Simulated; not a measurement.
## LiPb: a vibration from a frozen displacement

Level of theory: DFT PBEsol, scalar-relativistic, plane waves, PAW. The runs took a 420 eV cutoff, a Γ-centred 14×14×14 mesh and Gaussian smearing (0.15 eV). Spin–orbit coupling is left out, which matters for the heavy elements here. No spin polarisation. Energies are free energies at this smearing, counted from the undisturbed cell; pressure is positive in compression.

The undisturbed cell (as given, not relaxed at this level; it stands at -0.3 GPa, and it needn't be the usual structure):

```
Li Pb
1.0
     3.52200    0.00000    0.00000
     0.00000    3.52200    0.00000
     0.00000    0.00000    3.52200
Li Pb
1 1
Direct
  0.50000 0.50000 0.50000
  0.00000 0.00000 0.00000
```

Every Li atom is moved by x along the Cartesian unit vector (0.707, -0.707, 0.000); the cell and all other atoms stay fixed. The cell's volume is 43.69 Å³; the moved atoms weigh 6.940 u together and the others 207.200 u. Some rows repeat others by symmetry and weren't run.

```
  x (Å)  ΔE (meV/cell) total force on the moved atoms along the move (eV/Å) pressure (GPa)
-0.2000          32.31                                                0.3284         -0.0627
-0.1750          24.64                                                0.2852         -0.1182
-0.1500          18.05                                                0.2428         -0.1660
-0.1250          12.50                                                0.2012         -0.2063
-0.1000           7.98                                                0.1602         -0.2391
-0.0750           4.48                                                0.1198         -0.2646
-0.0500           1.99                                                0.0796         -0.2828
-0.0250           0.50                                                0.0397         -0.2937
 0.0000           0.00                                                0.0000         -0.2974
 0.0250           0.50                                               -0.0397         -0.2937
 0.0500           1.99                                               -0.0796         -0.2828
 0.0750           4.48                                               -0.1198         -0.2646
 0.1000           7.98                                               -0.1602         -0.2391
 0.1250          12.50                                               -0.2012         -0.2063
 0.1500          18.05                                               -0.2428         -0.1660
 0.1750          24.64                                               -0.2852         -0.1182
 0.2000          32.31                                               -0.3284         -0.0627
```

Question: What frequency belongs to this motion?

Answer: The force constant is k = −dF/dx = 1.590 eV/Å², from the parabola through x = -0.0250, 0 and 0.0250. In every cell the moved atoms swing against the rest, so the mass is μ = m₁m₂/(m₁ + m₂) = 6.715 u, and ν̃ = 521.5 cm⁻¹ × √(|k|/μ) = 254 cm⁻¹. To first order in x, and within 1 %, the force on every atom lies along the move and, within each of the two groups, in proportion to the atom's mass, so this is itself a mode at the zone centre of this cell.

Question: How far does the harmonic law reach?

Answer: At x = -0.200 Å, kx²/2 = 31.79 meV against the computed 32.31 meV (+1.6 %): the well is still close to harmonic there.

In a metal these slopes depend on the k mesh and the smearing.

Cost: 9 of the runs behind this (PBEsol single point; inputs of 2 atoms) took 3.7 to 35 s of wall time each (median 25 s), on one thread of Arm Neoverse V1. Launch command: `dft run input.yaml --threads 1 --pin off --max-ram 2560MiB --backend cpu --events-out ev --progress --plain --runs-dir out`. The hosts were shared, and the program was a development build.
